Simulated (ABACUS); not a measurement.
CdCl2:

```
Cd Cl
1.0
     1.92500    1.11140    5.82000
    -1.92500    1.11140    5.82000
     0.00000   -2.22280    5.82000
Cd Cl
1 2
Direct
  0.00000 0.00000 0.00000
  0.75000 0.75000 0.75000
  0.25000 0.25000 0.25000
```

- Program: ABACUS 3.10.1
- Task: single point
- Functional: PBE
- Potentials or basis: PseudoDojo NC SR 0.4.1 PBE standard
- Cutoff: 1401 eV
- Density cutoff: 5606 eV
- Basis: plane waves
- k mesh: 8 × 8 × 8
- Occupations: fermi-dirac, width 0.05 eV
- Spin: no spin polarisation

On this cell: largest force 0.086 eV/Å; band gap on the k mesh 3.42 eV, indirect (least direct gap 3.62 eV).

The same run follows on a disturbed copy (atoms moved at random, drawn with an rms of 0.05 Å):

```
Cd Cl
1.0
     1.92500    1.11140    5.82000
    -1.92500    1.11140    5.82000
     0.00000   -2.22280    5.82000
Cd Cl
1 2
Direct
  0.00264 0.99936 0.00238
  0.75445 0.73800 0.75479
  0.23939 0.24912 0.25854
```

What does the disturbed cell give?

The energy moves by +2.6 meV/atom; largest force 0.279 eV/Å; band gap on the k mesh 3.40 eV, indirect (least direct gap 3.60 eV).

Forces in eV/Å, atoms in the order of the input:
```
Cd   0.021 -0.074 -0.268
Cl  -0.061  0.029  0.052
Cl   0.040  0.044  0.217
```

Caveats: the cell's inner coordinates are idealised or old, which leaves forces on the atoms.

A k mesh can miss the band edges.

Of two timed runs behind this (PBE single point; inputs of 3 atoms), the shorter needed 3.5 min of wall time and the longer 13 min, on 4 MPI ranks of Intel Xeon at 2.6 GHz (Ice Lake). Launch command: `OMP_NUM_THREADS=1 mpirun -np 4 abacus > log`. The hosts were shared, so the times are rough.
